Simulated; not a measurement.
O on an N site in GaN, calculated

Level of theory: PBE, collinear spin where a state has unpaired electrons to hold, scalar-relativistic; plane waves to 420 eV (PAW set soft_2), k-mesh 2×2×2 shifted by half a step.

The relaxed host crystal (Kohn–Sham gap 1.71 eV over the whole zone):

```
CELL_PARAMETERS angstrom
3.21836 0.00000 0.00000
-1.60918 2.78718 0.00000
0.00000 0.00000 5.24311
ATOMIC_POSITIONS crystal
Ga 0.66667 0.33333 0.49913
Ga 0.33333 0.66667 0.99913
N 0.66667 0.33333 0.87587
N 0.33333 0.66667 0.37587
```

Supercell of 36 atoms, rows of the matrix [[2,1,1],[-1,1,1],[-1,-2,1]] times the cell vectors; O on an N site at (0.667, 0.333, 0.876) in fractions of the cell above. Atoms are relaxed at the host's cell; charged cells sit in a uniform background.

**Question.** How does the lattice relax around the defect, and where do the electrons go?

**Answer.** Distances from the O atom (Å), by shell of the perfect crystal:

| shell | perfect crystal | charge +1 | charge 0 |
| --- | --- | --- | --- |
| 4 Ga | 1.97 | 2.05 | 2.04 |
| 12 N | 3.22 | 3.21 | 3.21 |
| 1 Ga | 3.27 | 3.28 | 3.28 |

```tsv
charge	moment of the cell (μB)	moment on O (μB)	gap of the cell on the mesh (eV)	carriers
+1	0.00	0.00	2.91	none in the bands
0	0.50	0.02	0.00	in a band of the host or near its edge
```

On this mesh the host's own supercell has a gap of 3.09 eV.

At charge 0 a carrier lies in a band of the host or at its edge (levels aligned by the semicore states), so it isn't shown to be bound to the defect (semilocal functionals spread carriers too far and can miss a bound one), and no level is taken from that state.

**Question.** Which charge does the defect take as the Fermi level crosses the gap?

**Answer.** No transition between neighbouring charges can be given. At the conduction band bottom the charges +1 and 0 tie once band filling is counted. Lowest charge for a Fermi level at the valence band top: +1, at mid gap: +1 (among the charges +1, 0). With the Fermi level at the valence band top the state +1 costs -3.38 eV, and -2.52 eV with the Fermi level at mid gap, which lies 0.86 eV above the valence band top; atoms are taken from and to the elements' standard states, where compounds of them would form first, so a negative cost isn't reached.

No formation energy is given for the neutral state, since the neutral cell holds a carrier in a band.

Relaxed cell at charge +1:

```
GaN O_N charge 1
1.0
     4.8275    2.7872    5.2431
    -4.8275    2.7872    5.2431
     0.0000   -5.5744    5.2431
Ga O N
18 1 17
Direct
  0.3827 0.3827 0.7160
  0.3884 0.7227 0.3876
  0.7227 0.0543 0.7218
  0.3884 0.0543 0.0560
  0.7227 0.3884 0.3876
  0.0543 0.7227 0.7218
  0.7222 0.7222 0.0555
  0.0557 0.0557 0.3891
  0.0543 0.3884 0.0560
  0.4409 0.7883 0.7743
  0.4443 0.1104 0.4438
  0.7883 0.4409 0.7743
  0.4409 0.4409 0.1216
  0.7788 0.7788 0.4438
  0.1104 0.1104 0.7777
  0.7788 0.1104 0.1121
  0.1104 0.4443 0.4438
  0.1104 0.7788 0.1121
  0.5138 0.5138 0.8471
  0.5150 0.8462 0.5141
  0.8462 0.1808 0.8483
  0.5150 0.1808 0.1795
  0.8462 0.5150 0.5141
  0.1808 0.8462 0.8483
  0.8472 0.8472 0.1806
  0.1816 0.1816 0.5149
  0.1808 0.5150 0.1795
  0.2369 0.5707 0.5703
  0.2364 0.9035 0.2368
  0.5707 0.2369 0.5703
  0.2369 0.2369 0.9040
  0.5695 0.5695 0.2350
  0.9035 0.9035 0.5698
  0.5695 0.9017 0.9029
  0.9035 0.2364 0.2368
  0.9017 0.5695 0.9029
```

Caveats: semilocal functionals make gaps too small, which shifts levels too; small supercell, so energies and levels can be off by tenths of an eV; the atoms kept the symmetry of the start, so a distorted state could lie lower.

Oxygen on the nitrogen site behaves as a donor: it brings one more valence electron than nitrogen, and the bonding states are already full without it. The +1 state is the lower of the two charges computed at both the valence band top and mid gap. In the neutral cell the extra electron enters host-like states, which in GaN have mainly Ga s and antibonding character at the conduction band bottom. The moment of only 0.02 μB on O fits this picture, as does the near-identical Ga shell in the two charges (2.05 and 2.04 Å).

The outward shift of the Ga neighbours from 1.97 Å therefore belongs to the substitution itself rather than to electron capture. It probably reflects the weaker, more ionic Ga–O bond, since oxide attracts the surrounding cations less strongly than the more highly charged nitride. The results agree with oxygen's known role as a shallow donor in GaN, but they don't test a DX-type state, which would require a negative charge.

Cost: 6 of the runs behind this needed 1.8 to 54 s of wall time each (median 13 s), on 8 threads of Arm Neoverse V1. For example: PBE single point (36 atoms), 5.8 s; PBE cell relaxation (4 atoms), 6.7 s; PBE phonon run, 19 s; PBE relaxation (2 runs, 36 atoms), 20 to 54 s each. Launch command: `dft run input.yaml --threads 8 --pin off --max-ram 16384MiB --backend cpu --events-out ev --progress --plain --runs-dir out`. Each time covers all that its run computed. The machines were shared, and the program was a development build.
